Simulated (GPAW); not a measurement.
Here is a GPAW 26.7.0 calculation.

run.py

```python
from ase import Atoms
from ase.dft.bandgap import bandgap
from ase.io import write
from ase.units import GPa
from gpaw import GPAW, PW, setup_paths

setup_paths.insert(0, '.')

atoms = Atoms(['Pt', 'Ni', 'Ni', 'Ni'],
              cell=[[3.62456679, 0.0, 0.0],
                    [0.0, 3.62456679, 0.0],
                    [0.0, 0.0, 3.62456679]],
              scaled_positions=[[0.0, 0.0, 0.0],
                                [0.5, 0.5, 0.0],
                                [0.0, 0.5, 0.5],
                                [0.5, 0.0, 0.5]],
              pbc=True)
atoms.set_initial_magnetic_moments([0.0, 1.0, 1.0, 1.0])

calc = GPAW(mode=PW(600),
            xc='PBEsol',
            kpts={'size': (6, 6, 6), 'gamma': True},
            occupations={'name': 'fermi-dirac', 'width': 0.05},
            setups={'Ni': ':d,1.0'},
            nbands=54,
            convergence={'density': 1e-05, 'energy': 1e-05},
            maxiter=150,
            txt='gpaw.txt')
atoms.calc = calc
energy = atoms.get_potential_energy()
forces = atoms.get_forces()
stress = atoms.get_stress()
calc.write('gs.gpw')
write('result.traj', atoms)
print(f'Energy: {energy:.6f} eV')
print('Forces (eV/A):')
print(forces.round(4))
print('Stress (GPa):', (stress / GPa).round(3))
print('Moments:', calc.get_magnetic_moments().round(3))
print('Fermi level:', round(calc.get_fermi_level(), 4), 'eV')
print(f'Gap: {bandgap(calc)[0]:.4f} eV, direct: {bandgap(calc, direct=True)[0]:.4f} eV')

path = atoms.cell.bandpath('GXMGRX,MR', npoints=100, eps=1e-4)
bs_calc = calc.fixed_density(kpts=path, symmetry='off', nbands=72,
                             convergence={'bands': 'CBM+6.0', 'eigenstates': 1e-6}, txt='bands.txt')
bs = bs_calc.band_structure()
bs.write('bs.json')
print(f'Gap on the path: {bandgap(bs_calc)[0]:.4f} eV')
```

Potentials or basis: PAW data sets generated in the run's folder for this functional, pw.

The run is started by

```bash
$ gpaw-setup -f PBEsol Ni Pt
$ OMP_NUM_THREADS=1 python run.py
```

(1) Estimate the site moments.

(2) Predict the band gap along the path.

(3) Predict the pressure.

(4) Predict the net moment.

Answers

(1) Pt +0.38; Ni +0.86 μB.

(2) none (metal or under the smearing width).

(3) -2.6 GPa.

(4) 2.82 μB per cell.

Caveat: the stock nickel data set gives pressures a few GPa off other programs; spin-orbit coupling is left out, which moves the levels of the heavy elements; the U is typed as a test and isn't derived for this compound.

Time and hardware: the PBEsol+U band structure behind this (4 atoms in its input) took 2.4 min of wall time on one thread of AMD EPYC 9R45 (Zen 5). The host was shared, so the time is rough.
